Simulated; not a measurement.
# Al2Au: the effect of functional

Crystal: Al2Au.

```
Au Al
1.0
     0.00000    3.05884    3.05884
     3.05884    0.00000    3.05884
     3.05884    3.05884    0.00000
Au Al
1 2
Direct
  0.00000 0.00000 0.00000
  0.75000 0.75000 0.75000
  0.25000 0.25000 0.25000
```

The cell isn't the ideal one: volume scaled by 1.06.

Alike in all runs:

| Property | Result |
| --- | --- |
| Program | unnamed code |
| Task | single point |
| Potentials or basis | all-electron LAPW, scalar-relativistic |
| Cutoff | 217 eV (chosen from the basis error) |
| Basis error allowed | 0.002 eV/atom |
| k mesh | 8 × 8 × 8 |
| Occupations | fermi-dirac, width 0.05 eV |
| Spin | no spin polarisation |

```csv
functional,pressure (GPa)
LDA,?
PBEsol,-5.7
r2SCAN,-5.5
```

**Question.** What does the run with functional LDA give?

**Answer.** Pressure -8.0 GPa.

Wall time of the runs with 3 atoms in the input: LDA single point, 15 s; PBEsol single point, 17 s; r2SCAN single point, 19 s. They ran on 2 threads of AMD EPYC 7571. This isn't a like-for-like benchmark. The hosts were shared with other jobs. The program was a development build.
